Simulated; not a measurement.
# GeSe (Pnma): single point with r2SCAN+D4

Aim: the single point of GeSe with r2SCAN+D4.

Program: an electronic-structure code. These are calculated values, not measurements. Logs are shortened: lines on timing, memory, paths and dates and some standing lists are left out, and cuts for length are marked.

### 1 The structure

It takes space group Pnma (No. 62, orthorhombic). Conventional cell: a = 10.790 Å, b = 3.820 Å, c = 4.380 Å, α = 90.00°, β = 90.00°, γ = 90.00°. Around Se (site symmetry m) lie 3 Ge at 2.54 to 2.58 Å. Ge (site symmetry m) has 3 Se at 2.54 to 2.58 Å as nearest neighbours.

### 2 Single point, r2SCAN+D4

The input, input.yaml:

```yaml
crystal:
  lattice: { a: 10.79, b: 3.82, c: 4.38, alpha: 90.0, beta: 90.0, gamma: 90.0 }
  space_group: 62
  setting: { hermann_mauguin: Pnma }
  reduce_to_primitive: true
  atoms:
    - { symbol: Se, position: [0.148, 0.25, 0.503] }
    - { symbol: Ge, position: [0.879, 0.25, 0.106] }
kpoints:
  mp_grid: { kspacing: 0.25 }
scf:
  occupations: { method: tetrahedron }
hamiltonian:
  xc: r2scan
  dispersion: d4
  pseudopotentials: { kind: all_electron, datasets: crystal }
output:
  forces: true
  stress: true
  eigenvalues: true
```

Potentials or basis: all-electron PAW datasets made for the crystal.

Command:

```sh
$ dft run input.yaml --threads 4 --pin off --max-ram 12288MiB --backend cpu --events-out ev --progress --plain --runs-dir out
```

Log:

```text
Warning: output.forces, output.stress, relax.cell or npt_langevin: where a Kohn–Sham band that disperses or a degenerate level is filled in part under the method tetrahedron, the forces or the stress that this run publishes need not agree with its energy (scf.occupations.method in the input reference, under Limitations); prefer a smearing scheme for the forces or the stress
Warning: RAYON_NUM_THREADS=4 ignored (pool sized by the plan → 4); use --threads N
crystal.space_group: 62 is read as Pnma: the typed cell holds Se4Ge4 (Se 4c, Ge 4c). Least distances (Å): Se–Se 3.645, Se–Ge 2.538, Ge–Ge 3.366
crystal.space_group generates its sites in this order, which a site index counts, at these fractional coordinates of the primitive cell where crystal.reduce_to_primitive is true, and else of the cell that is read (crystal.supercell repeats the list replica by replica, and crystal.defects acts on that): 0: Se [0.148000, 0.250000, 0.503000]; 1: Se [0.352000, 0.750000, 0.003000]; 2: Se [0.648000, 0.250000, 0.997000]; 3: Se [0.852000, 0.750000, 0.497000]; 4: Ge [0.879000, 0.250000, 0.106000]; 5: Ge [0.121000, 0.750000, 0.894000]; 6: Ge [0.379000, 0.250000, 0.394000]; 7: Ge [0.621000, 0.750000, 0.606000];
hamiltonian.pseudopotentials.datasets: crystal makes datasets for this crystal and solves the spheres of its atoms anew in each pass: cutoff 320.0 eV, the density's 2240.0 eV;, for an error of 0.50 meV an atom under PBE, 4.0 meV for the cell; an energy difference from a run of another recipe may be off by several times the error for the cell, under r2SCAN by more, where some 0.1 meV an atom stays at smaller errors; Ge in spheres of 1.169 Å, 14 of its electrons in bands; Se in spheres of 1.365 Å, 6 of its electrons in bands
band count auto-derived: 49 (N_el = 80.0; filled up to band 40; 48 by the electrons, moments and atoms)
Engine: dft, x86_64-unknown-linux-gnu
Pseudopotentials: kind: all_electron
Pseudopotential: Se, paw, valence charge 6, recommended cutoff 320 eV (normal), crystal/all_electron/r2scan/scalar/gaussian/Se, Koelling and Harmon's equation, gaussian nucleus
Pseudopotential: Ge, paw, valence charge 14, recommended cutoff 320 eV (normal), crystal/all_electron/r2scan/scalar/gaussian/Ge, Koelling and Harmon's equation, gaussian nucleus
Functional definition: r2SCAN
  parameter k0 = 0.174
  parameter k1 = 0.065
  parameter a1 = 4.9479
  exchange = r2scan_x(k0 = k0, k1 = k1, a1 = a1)
  correlation = r2scan_c
davidson cushion auto → on  (no smearing: the cushion is to keep the highest requested band from converging to the state above it; pin scf.eigensolver.cushion to override)
Crystal: 8 atoms, lattice volume = 180.534 Å³
Basis set: ecut = 320 eV, 2341 PW (Γ), exchange–correlation on 270×90×108 points (27 copies of the dense FFT grid, shifted against one another)
Bands: 49, of which v1, the nominal top of the filled ones, is band 40 counted from 1 (39 counted from 0)
Symmetry: 8 space group operations
Space group: Pnma (ITA 62), of the structure as read, at distance tolerance 5.7e-5 Å
k-points: 32 of 126
[... 28 lines left out ...]
Free energy (F): -493055.875050 eV
Harris-Foulkes:  -493055.875050 eV  (|F-HF|=8.73e-10)
Internal energy: -493055.875050 eV  (E = F + TS)
E sigma→0 (E₀):  -493055.875050 eV
Past the cutoff: the bands carry plane waves up to 2.50 times it, of which those up to 1.5 times it add -0.000643 eV an atom, each by itself; the spheres take 0.000484 eV an atom off the energy for waves past 2.50 times it
Past the cutoffs: a stress includes 0.0018 GPa for waves and charges beyond them, in addition to the slope of what the spheres take
In the spheres:  the bands' charges fall short by 1.3e-6 e at most (sound up to 1e-3)
Fermi energy:    9.700337 eV
--- Per-component energies (eV) ---
  E_band       = -473.015441
  E_kinetic    = 699.620164
  E_local      = -7053.315589  (includes V_loc(G=0)·N_el)
  E_nonlocal   = -1444.275763
  E_hartree    = 3259.281905
  E_xc         = -484.242265
  E_vxc        = -659.301320  (∫ρ·V_xc dr)
  E_paw        = -501400.406329  (= ΣΔE_a)
  E_vpaw       = -18218.578065  (= ΣTr[D̂ρ^β])
  E_vtau       = 37.980773  (kinetic-family band-sum trace: ∫τ·v_τ [+ j·A + Jᵃ·Aᵃ] dr)
  E_ewald      = -6277.662669
  E_disp       = -1.164045  (pairwise vdW)
  E_smearing   = -0.000000  (= −TS)
  E_closure    = 19646.289540  (closes the sum)
  Σ components = -493055.875050   (vs F -493055.875050, Δ=0.00e0)
  The terms above E_closure are by the made datasets' own strengths, without shells solved beside the bands.
--- Forces (eV/Å), atoms counted from 1 ---
  atom   1  Se    -0.09276378    -0.00000000     0.19656140
  atom   2  Se     0.09276378    -0.00000000     0.19656140
  atom   3  Se    -0.09276378     0.00000000    -0.19656140
  atom   4  Se     0.09276378     0.00000000    -0.19656140
  atom   5  Ge    -0.05395662    -0.00000000     0.18717614
  atom   6  Ge     0.05395662     0.00000000    -0.18717614
  atom   7  Ge    -0.05395662     0.00000000    -0.18717614
  atom   8  Ge     0.05395662    -0.00000000     0.18717614
  max |Σ_I F_I| component: 3.47e-17 eV/Å
--- Stress (GPa, compression-positive) ---
        1.605660      -0.000000      -0.000000
       -0.000000       0.698655      -0.000000
       -0.000000      -0.000000       0.744624
  P = ⅓ Tr σ = 1.0163 GPa (10.163 kbar)
--- Band table (eV; the first three rows and the last of 32) ---
  k-point 0: bands = ["-15.5503", "-15.5468", "-15.5453", "-15.5442", "-15.5435", "-15.5434", "-15.5421", "-15.5416", "-15.5162", "-15.5154", "-15.5098", "-15.5089", "-15.5088", "-15.5067", "-15.4917", "-15.4883", "-15.4876", "-15.4867", "-15.4842", "-15.4835", "-5.5386", "-5.1424", "-3.9909", "-3.3491", "1.2314", "1.9637", "3.5991", "4.1646", "4.2656", "5.6388", "5.8585", "5.9910", "6.1076", "6.5788", "7.5203", "7.7205", "8.2376", "8.5615", "8.8261", "9.6092", "10.5521", "12.6427", "12.7910", "12.7929"]
  k-point 1: bands = ["-15.5498", "-15.5465", "-15.5456", "-15.5445", "-15.5440", "-15.5434", "-15.5424", "-15.5419", "-15.5153", "-15.5144", "-15.5096", "-15.5091", "-15.5087", "-15.5069", "-15.4914", "-15.4886", "-15.4876", "-15.4864", "-15.4846", "-15.4837", "-5.3971", "-5.0091", "-3.9928", "-3.4182", "0.8022", "1.8017", "2.8233", "3.6093", "4.2730", "5.9834", "6.2766", "6.4960", "6.7323", "6.7940", "7.5863", "8.1539", "8.2288", "8.3464", "9.0583", "9.5066", "10.7175", "12.1042", "12.5814", "12.7625"]
  k-point 2: bands = ["-15.5485", "-15.5459", "-15.5456", "-15.5454", "-15.5450", "-15.5434", "-15.5431", "-15.5425", "-15.5132", "-15.5120", "-15.5097", "-15.5091", "-15.5088", "-15.5075", "-15.4908", "-15.4892", "-15.4873", "-15.4858", "-15.4856", "-15.4843", "-5.0067", "-4.6404", "-4.1097", "-3.6796", "0.3455", "1.4924", "1.6035", "2.6847", "4.7188", "6.3802", "6.7422", "7.1467", "7.4557", "7.6176", "7.6389", "8.0765", "8.0871", "9.1471", "9.2330", "9.7003", "11.1301", "11.3688", "11.5664", "11.9674"]
  k-point 31: bands = ["-15.5523", "-15.5523", "-15.5514", "-15.5514", "-15.5374", "-15.5374", "-15.5366", "-15.5366", "-15.5137", "-15.5137", "-15.5118", "-15.5118", "-15.5032", "-15.5032", "-15.4995", "-15.4995", "-15.4824", "-15.4824", "-15.4813", "-15.4813", "-3.7424", "-3.7424", "-3.6390", "-3.6390", "1.3124", "1.3124", "1.6306", "1.6306", "4.3514", "4.3514", "4.7410", "4.7410", "5.4959", "5.4959", "5.9814", "5.9814", "7.7536", "7.7536", "8.2544", "8.2544", "12.4777", "12.4777", "13.0375", "13.0375"]
```

Run time: 40 s. Hardware: 4 threads of Intel Xeon at 2.80GHz (Skylake/Cascade Lake), shared host; peak memory 1.8 GiB.

What came out:

| Property | Result |
| --- | --- |
| Free energy | -493055.8751 eV |
| Pressure | 1.0 GPa |
| Largest force | 0.217 eV/Å |
| Band gap on the k mesh | 0.85 eV, indirect (least direct gap 0.94 eV) |

Forces in eV/Å, atoms in the order of the input:
```
Se  -0.093  0.000  0.197
Se   0.093  0.000  0.197
Se  -0.093  0.000 -0.197
Se   0.093  0.000 -0.197
Ge  -0.054  0.000  0.187
Ge   0.054  0.000 -0.187
Ge  -0.054  0.000 -0.187
Ge   0.054  0.000  0.187
```

Caveat: with tetrahedron occupations forces and stress needn't match the slope of the energy.
